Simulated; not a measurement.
## CuH: reading a single point

```
Cu H
1.0
     1.43361    2.48309    0.00000
    -1.43361    2.48309    0.00000
     0.00000    0.00000    4.57290
Cu H
2 2
Direct
  0.33333 0.33333 0.00000
  0.66667 0.66667 0.50000
  0.33333 0.33333 0.38500
  0.66667 0.66667 0.88500
```

Method: PBE, no spin polarisation; PAW, plane waves to 420 eV, 10×10×6 Γ-centred mesh, cold occupations (width 0.1415 eV), atoms fixed.

Problem. Are the atoms at rest?

Solution. Nearly at rest: the largest force is 0.049 eV/Å.

Problem. Is it stable against the elements?

Solution. 0.14 eV an atom against the elements' usual phases (free molecules for gases, crystals otherwise, with no correction for O₂ or N₂), so at this geometry it isn't bound against them. Relaxing would lower it.

Problem. Describe some of the short contacts.

Solution. Cu–H at 1.74 Å: least valence density 0.47 e/Å³ and ELF 0.22 there. Both are smooth PAW fields, read partly inside the augmentation spheres.

Problem. Is the cell too large or too small?

Solution. The pressure is -0.4 GPa (compression positive), so with the atoms held at these fractions the cell is close to zero pressure.

Problem. Which element gives electrons and which takes them?

Solution. Bader charges in e: Cu +0.35, H -0.35. In the mean Cu gives up most and H takes most.

Problem. Is there a gap, and of what kind?

Solution. The gap is 0.58 eV, indirect (the least direct gap found is 1.52 eV).

Origin: a database entry at a rescaled volume.

The run behind this (4 atoms in its input) took 36 s (wall time) on one thread (processor not recorded). The program was a development build.
